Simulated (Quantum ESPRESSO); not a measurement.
**SiC (Moissanite 3C) under changes of volume**

One of the cells (10.346 Å³/atom); the others are scaled copies at fixed shape and fractional positions:

```
Si C
1.0
     0.00000    2.17900    2.17900
     2.17900    0.00000    2.17900
     2.17900    2.17900    0.00000
Si C
1 1
Direct
  0.00000 0.00000 0.00000
  0.75000 0.75000 0.75000
```

```yaml
Program: Quantum ESPRESSO 7.5
Functional: PBE
Dispersion: D3(BJ)
Potentials_or_basis: PseudoDojo 0.4.1 SR PBE standard
Cutoff: 1116 eV
Density_cutoff: 4463 eV
k_mesh: 10 × 10 × 10
Occupations: fermi-dirac, width 0.05 eV
Spin: no spin polarisation
```

```csv
volume (Å³/atom),energy over the lowest point (meV/atom),pressure (GPa),gap on the mesh (eV)
9.725,?,?,?
9.932,9.83,8.7,1.32
10.139,1.82,3.7,1.34
10.346,0.00,-0.9,1.36
10.553,3.77,-5.0,1.38
10.760,12.62,-8.8,1.40
10.967,26.07,-12.1,1.41
```

Task: What does the run at 9.725 Å³/atom give?

Result: Energy over the lowest point 24.65 meV/atom; pressure 14.2 GPa; gap on the mesh 1.30 eV.

Worked out: A Birch-Murnaghan fit of order 3 (a polynomial in V^(-2/3)) to the other rows has its minimum at 10.31 Å³/atom with B0 = V·E''(V) = 220 GPa and B' = 3.9. It gives 24.66 meV/atom at 9.725 Å³/atom, against the run's 24.65, and -dE/dV = 14.3 GPa, against 14.2. A straight line through the other rows of the gap, of slope 0.938 eV per unit of ln V, extrapolates to 1.30 eV, against the run's 1.30.

Energies are extrapolated to zero smearing.

A mesh can miss the band edges.

Cost: 7 timed runs behind this (PBE+D3(BJ) single point; inputs of 2 atoms) took 20 to 26 s of wall time each (median 21 s), on one thread of Intel Xeon at 2.7 GHz. Launch command: `OMP_NUM_THREADS=1 pw.x -in pw.in > pw.out`. The hosts were shared with other jobs.
